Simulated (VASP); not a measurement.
# HfTe2 in VASP: a series of runs

HfTe2 is run at these levels: PBE+D3(BJ); tasks: single point.

All numbers are computed with VASP 6.6.1; they aren't measurements. Logs are shortened: lines on timing, memory, paths and dates and some standing lists are left out, and cuts for length are marked.

### 1 The cell of the first run

The cell holds a slab with vacuum, 3 atoms: a = 4.007 Å, b = 4.007 Å, c = 33.167 Å, α = 90.00°, β = 90.00°, γ = 120.00°.

### 2 Single point, PBE+D3(BJ)

File INCAR:

```
SYSTEM = HfTe2
PREC = Accurate
ENCUT = 400
EDIFF = 1E-6
ISMEAR = 0
SIGMA = 0.1
LREAL = .FALSE.
LASPH = .TRUE.
NELM = 120
ALGO = Normal
ISIF = 2
LWAVE = .FALSE.
LCHARG = .FALSE.
LDIPOL = .TRUE.
IDIPOL = 3
DIPOL = 0.5 0.5 0.500
GGA = PE
IVDW = 12
NBANDS = 18
GGA_COMPAT = .FALSE.
NELMDL = -8
```

File KPOINTS:

```
regular mesh
0
G
  12 12 1
  0 0 0
```

File POSCAR:

```
HfTe2
1.0
    4.0070000000      0.0000000000      0.0000000000
   -2.0035000000      3.4701637930      0.0000000000
    0.0000000000      0.0000000000     33.1672842020
Te Hf
2 1
Direct
    0.6666666667      0.3333333333      0.4477195664
    0.3333333333      0.6666666667      0.5522804336
    0.0000000000      0.0000000000      0.5000000000
```

Potentials or basis: VASP PAW PBE potentials, release 64 (Te, Hf_pv).

The run is started by

```
cat potpaw_PBE.64/Te/POTCAR potpaw_PBE.64/Hf_pv/POTCAR > POTCAR
mpirun -np 1 vasp_std > vasp.out
```

OUTCAR:

```text
SYSTEM = HfTe2
   PREC = Accurate
   ENCUT = 400
   EDIFF = 1E-6
   ISMEAR = 0
   LREAL = .FALSE.
   LASPH = .TRUE.
   NELM = 120
   ISIF = 2
   GGA = PE
   IVDW = 12
   NELMDL = -8
 IVDW          = 12

 ion  position               nearest neighbor table
   1  0.667  0.333  0.448-   3 2.89   3 2.89   3 2.89
   2  0.333  0.667  0.552-   3 2.89   3 2.89   3 2.89
   3  0.000  0.000  0.500-   1 2.89   2 2.89   1 2.89   2 2.89   1 2.89   2 2.89

  LATTYP: Found a hexagonal cell.
 ALAT       =     4.0070000000
 C/A-ratio  =     8.2773357130

  Lattice vectors:

 A1 = (   4.0070000000,   0.0000000000,   0.0000000000)
 A2 = (  -2.0035000000,   3.4701637930,   0.0000000000)
 A3 = (   0.0000000000,   0.0000000000,  33.1672842020)

Analysis of symmetry for initial positions (statically):
=====================================================================
 Subroutine PRICEL returns:
 Original cell was already a primitive cell.

 Routine SETGRP: Setting up the symmetry group for a
 hexagonal supercell.

 Subroutine GETGRP returns: Found 12 space group operations
 (whereof 12 operations were pure point group operations)
 out of a pool of 24 trial point group operations.

The static configuration has the point symmetry D_3d.

Analysis of symmetry for dynamics (positions and initial velocities):
=====================================================================
 Subroutine PRICEL returns:
 Original cell was already a primitive cell.

 Routine SETGRP: Setting up the symmetry group for a
 hexagonal supercell.

 Subroutine GETGRP returns: Found 12 space group operations
 (whereof 12 operations were pure point group operations)
 out of a pool of 24 trial point group operations.

The dynamic configuration has the point symmetry D_3d.

 Subroutine INISYM returns: Found 12 space group operations
 (whereof 12 operations are pure point group operations),
 and found     1 'primitive' translations

----------------------------------------------------------------------------------------

                                     Primitive cell

  volume of cell :     461.1893

  direct lattice vectors                    reciprocal lattice vectors
     4.007000000  0.000000000  0.000000000     0.249563264  0.144085418  0.000000000
    -2.003500000  3.470163793  0.000000000     0.000000000  0.288170836  0.000000000
     0.000000000  0.000000000 33.167284202     0.000000000  0.000000000  0.030150192

  length of vectors
     4.007000000  4.007000000 33.167284202     0.288170836  0.288170836  0.030150192

  position of ions in fractional coordinates (direct lattice)
     0.666666667  0.333333333  0.447719566
     0.333333333  0.666666667  0.552280434
     0.000000000  0.000000000  0.500000000

  ion indices of the primitive-cell ions
   primitive index   ion index
                 1           1
                 2           2
                 3           3

----------------------------------------------------------------------------------------

 KPOINTS: regular mesh

Automatic generation of k-mesh.
 Grid dimensions read from file:
 generate k-points for:   12   12    1

 Generating k-lattice:

  Cartesian coordinates                     Fractional coordinates (reciprocal lattice)
     0.020796939  0.012007118  0.000000000     0.083333333 -0.000000000  0.000000000
     0.000000000  0.024014236  0.000000000     0.000000000  0.083333333  0.000000000
     0.000000000  0.000000000  0.030150192     0.000000000  0.000000000  1.000000000

  Length of vectors
     0.024014236  0.024014236  0.030150192

  Shift w.r.t. Gamma in fractional coordinates (k-lattice)
     0.000000000  0.000000000  0.000000000

 Subroutine IBZKPT returns following result:
 ===========================================

 Found     19 irreducible k-points:

 Following reciprocal coordinates:
            Coordinates               Weight
  0.000000  0.000000  0.000000      1.000000
  0.083333  0.000000  0.000000      6.000000
  0.166667  0.000000  0.000000      6.000000
  0.250000  0.000000  0.000000      6.000000
  0.333333  0.000000  0.000000      6.000000
  0.416667  0.000000  0.000000      6.000000
[... 11 lines left out ...]
  0.333333  0.250000  0.000000     12.000000
  0.333333  0.333333  0.000000      2.000000
   k-points           NKPTS =     19   k-points in BZ     NKDIM =     19   number of bands    NBANDS=     18
   number of dos      NEDOS =    301   number of ions     NIONS =      3
   total plane-waves  NPLWV = 169344
   dimension x,y,z NGX =    28 NGY =   28 NGZ =  216
   dimension x,y,z NGXF=    56 NGYF=   56 NGZF=  432
   ions per type =               2   1
   NGX,Y,Z   is equivalent  to a cutoff of  11.62, 11.62, 10.83 a.u.
   NGXF,Y,Z  is equivalent  to a cutoff of  23.23, 23.23, 21.65 a.u.
 SYSTEM =  HfTe2
   PREC   = accura    normal or accurate (medium, high low for compatibility)
   ISTART =      0    job   : 0-new  1-cont  2-samecut
   ICHARG =      2    charge: 1-file 2-atom 10-const
   ISPIN  =      1    spin polarized calculation?
   LNONCOLLINEAR =      F non collinear calculations
   LSORBIT =      F    spin-orbit coupling
   LASPH  =      T    aspherical Exc in radial PAW
   ENCUT  =  400.0 eV  29.40 Ry    5.42 a.u.   6.53  6.53 54.09*2*pi/ulx,y,z
   NELM   =    120;   NELMIN=  2; NELMDL= -8     # of ELM steps
   EDIFF  = 0.1E-05   stopping-criterion for ELM
   LREAL  =      F    real-space projection
   EDIFFG = 0.1E-04   stopping-criterion for IOM
   NSW    =      0    number of steps for IOM
   IBRION =     -1    ionic relax: 0-MD 1-quasi-New 2-CG
   NFREE  =      0    steps in history (QN), initial steepest desc. (CG)
   ISIF   =      2    stress and relaxation
   ISYM   =      2    0-nonsym 1-usesym 2-fastsym
   POTIM  = 0.5000    time-step for ionic-motion
   TEBEG  =    0.0;   TEEND  =   0.0 temperature during run
   PSTRESS=    0.0 pullay stress
   NELECT =      22.0000    total number of electrons
   NUPDOWN=      -1.0000    fix difference up-down
   EMIN   =  10.00;   EMAX   =-10.00  energy-range for DOS
   EFERMI =   0.00;   METHOD = LEGACY
   ISMEAR =     0;   SIGMA  =   0.10  broadening in eV -4-tet -1-fermi 0-gaus
   EFERMI_NEDOS =   21; number of points for ismear=-14 and -15
   IALGO  =     38    algorithm
   IMIX   =      4    mixing-type and parameters
     AMIX     =   0.40;   BMIX     =  1.00
     AMIX_MAG =   1.60;   BMIX_MAG =  1.00
  volume/ion in A,a.u.               =     153.73      1037.42
  Fermi-wavevector in a.u.,A,eV,Ry     =   0.593730  1.121988  4.796269  0.352516
  Thomas-Fermi vector in A             =   1.643042
   LORBIT       =      0    0 simple, 1 ext, 2 COOP (PROOUT), +10 PAW based schemes
   GGA     = PE    functional components
   LHFCALC =     F    Hartree Fock is set to
   AEXX    =    0.0000 exact exchange contribution
   IVDW    =    12    specifies the selected vdW correction
   LEPSILON=     F    determine dielectric tensor
   LRPA    =     F    only Hartree local field effects (RPA)
 non-spin polarized calculation
 Gauss-broadening in eV      SIGMA  =   0.10
  energy-cutoff  :      400.00
  volume of cell :      461.19
 maximum number of plane-waves:      8477
 NGX is ok and might be reduce to    28
   NGX = 13   NGY = 13   NGZ =109

 number of electron      22.0000003 magnetization

 dipolmoment           0.000000      0.000000     -0.000000 electrons x Angstroem

 Free energy of the ion-electron system (eV)
  ---------------------------------------------------
  ext. energy  EPLUGINS =         0.00000000
  ---------------------------------------------------
  free energy    TOTEN  =       -18.66192967 eV

  energy without entropy =      -18.65888811  energy(sigma->0) =      -18.66040889

 E-fermi :  -2.7534     XC(G=0):  -2.2395

 val. band max:       -2.9002424364   @ k =   0.0833   0.0000   0.0000
 cond. band min:      -2.7200915698   @ k =   0.5000   0.0000   0.0000
 fundamental gap:      0.1801508666
 Fermi energy:        -2.7533985353

 k-point     1 :       0.0000    0.0000    0.0000
  band No.  band energies     occupation
      1     -34.4527      2.00000
      2     -34.4527      2.00000
      3     -34.4504      2.00000
      4     -14.6916      2.00000
      5     -13.6476      2.00000
      6      -7.1567      2.00000
[... 10 lines left out ...]
     17       1.3847      0.00000
     18       1.5521      0.00000

 k-point     2 :       0.0833    0.0000    0.0000
  band No.  band energies     occupation
      1     -34.4567      2.00000
      2     -34.4536      2.00000
      3     -34.4496      2.00000
      4     -14.6227      2.00000
      5     -13.6266      2.00000
      6      -7.0775      2.00000
[... 10 lines left out ...]
     17       1.2951      0.00000
     18       1.7110      0.00000

 k-point     3 :       0.1667    0.0000    0.0000
  band No.  band energies     occupation
      1     -34.4678      2.00000
      2     -34.4562      2.00000
      3     -34.4471      2.00000
      4     -14.4252      2.00000
      5     -13.5678      2.00000
      6      -6.8588      2.00000
[... 10 lines left out ...]
     17       1.7572      0.00000
     18       2.0421      0.00000

 k-point     4 :       0.2500    0.0000    0.0000
  band No.  band energies     occupation
      1     -34.4827      2.00000
      2     -34.4596      2.00000
      3     -34.4438      2.00000
      4     -14.1295      2.00000
      5     -13.4829      2.00000
      6      -6.6288      2.00000
[... 270 lines left out ...]
      4     -13.4164      2.00000
      5     -13.2946      2.00000
      6      -7.0536      2.00000
[... 10 lines left out ...]
     17       2.2518      0.00000
     18       2.9215      0.00000

 k-point    18 :       0.3333    0.2500    0.0000
  band No.  band energies     occupation
      1     -34.5015      2.00000
      2     -34.4842      2.00000
      3     -34.4360      2.00000
      4     -13.2839      2.00000
      5     -13.2335      2.00000
      6      -7.1869      2.00000
[... 10 lines left out ...]
     17       2.1888      0.00000
     18       3.1308      0.00000

 k-point    19 :       0.3333    0.3333    0.0000
  band No.  band energies     occupation
      1     -34.4941      2.00000
      2     -34.4941      2.00000
      3     -34.4356      2.00000
      4     -13.2234      2.00000
      5     -13.2234      2.00000
      6      -7.0073      2.00000
[... 10 lines left out ...]
     17       2.0538      0.00000
     18       3.7068      0.00000

------------------------ aborting loop because EDIFF is reached ----------------------------------------

 vacuum level on the upper side and lower side of the slab       (xc-potential included)        -0.009        -0.009

 Edisp (eV)   -0.87619

 E8    (eV) :    -0.4476

  FORCE on cell =-STRESS in cart. coord.  units (eV):
  Direction    XX          YY          ZZ          XY          YZ          ZX
  --------------------------------------------------------------------------------------
  -------------------------------------------------------------------------------------
  Total      -0.94622    -0.94622     0.25790     0.00000     0.00000     0.00000
  in kB      -3.28719    -3.28719     0.89595     0.00000     0.00000     0.00000
  external pressure =       -1.89 kB  Pullay stress =        0.00 kB

 VOLUME and BASIS-vectors are now :
 -----------------------------------------------------------------------------
  energy-cutoff  :      400.00
  volume of cell :      461.19
      direct lattice vectors                 reciprocal lattice vectors
     4.007000000  0.000000000  0.000000000     0.249563264  0.144085418  0.000000000
    -2.003500000  3.470163793  0.000000000     0.000000000  0.288170836  0.000000000
     0.000000000  0.000000000 33.167284202     0.000000000  0.000000000  0.030150192

 POSITION                                       TOTAL-FORCE (eV/Angst)
 -----------------------------------------------------------------------------------
      2.00350      1.15672     14.84964         0.000000     -0.000000     -0.079782
     -0.00000      2.31344     18.31764        -0.000000      0.000000      0.079782
      0.00000      0.00000     16.58364         0.000000      0.000000     -0.000000
 -----------------------------------------------------------------------------------
    total drift:                               -0.000000      0.000000      0.000000

  FREE ENERGIE OF THE ION-ELECTRON SYSTEM (eV)
  ---------------------------------------------------
  free  energy   TOTEN  =       -19.5381148070 eV

  energy  without entropy=      -19.5350732503  energy(sigma->0) =      -19.53659403

 vacuum level on the upper side and lower side of the slab         2.007         2.007
```

Run time: 2.3 min. Hardware: 1 thread of Intel Xeon 8481C, shared host; peak memory 0.49 GiB.

Results:

- Free energy: -19.5381 eV
- Largest force: 0.080 eV/Å
- Band gap on the k mesh: zero (bands 11 and 12 overlap by 0.18 eV)
- Dispersion energy per atom: -0.292 eV

Forces on the atoms (eV/Å):
```
Te   0.000  0.000 -0.080
Te   0.000  0.000  0.080
Hf   0.000  0.000  0.000
```

Caveat: spin-orbit coupling is left out, which moves the levels of the heavy elements.

### 3 Single point, PBE+D3(BJ)

File INCAR:

```
PREC = Accurate ; ENCUT = 400
EDIFF = 1E-6 ; ISMEAR = 0
SIGMA = 0.1 ; LREAL = F
LASPH = T ; NELM = 120
ALGO = Normal ; ISIF = 2
LWAVE = F ; LCHARG = T
LDIPOL = T ; IDIPOL = 3
DIPOL = 0.5 0.5 0.500 ; GGA = PE
IVDW = 12 ; LELF = T
LVHAR = T ; LVACPOTAV = T
NBANDS = 18 ; GGA_COMPAT = F
NELMDL = -8
```

File KPOINTS:

```
regular mesh
0
Gamma
  12 12 1
```

File POSCAR:

```
HfTe2
1.0
    4.0070000000      0.0000000000      0.0000000000
   -2.0035000000      3.4701637930      0.0000000000
    0.0000000000      0.0000000000     33.1672842020
Te Hf
2 1
Direct
    0.6666666667      0.3333333333      0.4439658674
    0.3333333333      0.6666666667      0.5560341326
    0.0000000000      0.0000000000      0.5000000000
```

Potentials or basis: VASP PAW PBE potentials, release 64 (Te, Hf_pv).

The run is started by

```
cat potpaw_PBE.64/Te/POTCAR potpaw_PBE.64/Hf_pv/POTCAR > POTCAR
mpirun -np 1 vasp_std > vasp.out
```

It took 2.6 min on 1 thread of Intel Xeon 8481C, shared host; peak memory 0.48 GiB.

The run converged. Its results:

```
Free energy                     : -19.4265 eV
Largest force                   : 0.944 eV/Å
Band gap on the k mesh          : zero (bands 11 and 12 overlap by 0.35 eV)
Dispersion energy per atom      : -0.284 eV
Work function of the upper face : 4.73 eV
Work function of the lower face : 4.73 eV
```

Forces in eV/Å, atoms in the order of the input:
```
Te   0.000  0.000  0.944
Te   0.000  0.000 -0.944
Hf   0.000  0.000  0.000
```

Levels at points of the mesh, in eV from the Fermi level:
| k point | band 8 | band 9 | band 10 | band 11 | band 12 | band 13 | band 14 | band 15 |
| --- | --- | --- | --- | --- | --- | --- | --- | --- |
| (0.00, 0.00, 0.00) | -1.79 | -1.51 | 0.32 | 0.32 | 0.86 | 0.94 | 0.94 | 3.56 |
| (0.50, 0.00, 0.00) | -2.52 | -2.01 | -1.85 | -0.97 | -0.03 | 2.34 | 2.42 | 3.22 |

Caveat: spin-orbit coupling is left out, which moves the levels of the heavy elements.

### 4 Single point, PBE+D3(BJ)

This run uses another cell than the first one.

File INCAR:

```
PREC = Accurate
ENCUT = 400
EDIFF = 1E-6
ISMEAR = 0
SIGMA = 0.1
LREAL = False
LASPH = True
NELM = 120
ALGO = Normal
ISIF = 2
LWAVE = False
LCHARG = False
LDIPOL = True
IDIPOL = 3
DIPOL = 0.5 0.5 0.500
GGA = PE
IVDW = 12
NBANDS = 18
GGA_COMPAT = False
NELMDL = -8
```

KPOINTS is that of step 3.

File POSCAR:

```
HfTe2
1.0
    3.7990000000      0.0000000000      0.0000000000
   -1.8995000000      3.2900305090      0.0000000000
    0.0000000000      0.0000000000     33.1672842020
Te Hf
2 1
Direct
    0.6666666667      0.3333333333      0.4477195664
    0.3333333333      0.6666666667      0.5522804336
    0.0000000000      0.0000000000      0.5000000000
```

The run is started by

```
cat potpaw_PBE.64/Te/POTCAR potpaw_PBE.64/Hf_pv/POTCAR > POTCAR
mpirun -np 1 vasp_std > vasp.out
```

Run time: 4.8 min. Hardware: 1 thread of Intel Xeon 8481C, shared host; peak memory 0.48 GiB.

It converged, with:

- Free energy: -19.4158 eV
- Largest force: 1.139 eV/Å
- Band gap on the k mesh: zero (bands 11 and 12 overlap by 0.80 eV)
- Dispersion energy per atom: -0.326 eV

Forces on the atoms (eV/Å):
```
Te   0.000  0.000 -1.139
Te   0.000  0.000  1.139
Hf   0.000  0.000  0.000
```

Levels at points of the mesh, in eV from the Fermi level:
| k point | band 8 | band 9 | band 10 | band 11 | band 12 | band 13 | band 14 | band 15 |
| --- | --- | --- | --- | --- | --- | --- | --- | --- |
| (0.00, 0.00, 0.00) | -2.06 | -1.59 | 0.71 | 0.71 | 1.00 | 1.04 | 1.04 | 4.03 |
| (0.50, 0.00, 0.00) | -2.81 | -2.28 | -1.89 | -0.90 | -0.09 | 2.89 | 3.05 | 3.71 |

Caveat: spin-orbit coupling is left out, which moves the levels of the heavy elements.

### 5 Overview

```csv
cell,gap on the mesh (eV),largest force (eV/Å)
"a = 4.007, b = 4.007, c = 33.167 Å, angles 90.0, 90.0, 120.0°, 3 atoms, atomic positions A",none,0.08
"a = 4.007, b = 4.007, c = 33.167 Å, angles 90.0, 90.0, 120.0°, 3 atoms, atomic positions B",none,0.94
"a = 3.799, b = 3.799, c = 33.167 Å, angles 90.0, 90.0, 120.0°, 3 atoms, atomic positions A",none,1.14
```

Alike in all rows: task single point; level PBE+D3(BJ); potentials or basis VASP PAW PBE potentials, release 64 (Te, Hf_pv); no spin polarisation; k mesh 12 × 12 × 1; cutoff (eV) 400; smearing gaussian 0.1 eV.

Caveats: spin-orbit coupling is left out, which moves the levels of the heavy elements.

Total energies depend on the potentials used, so only differences within one code and one set of settings carry meaning.

The gap in the log of VASP goes by the Fermi energy; the results here count the filled bands.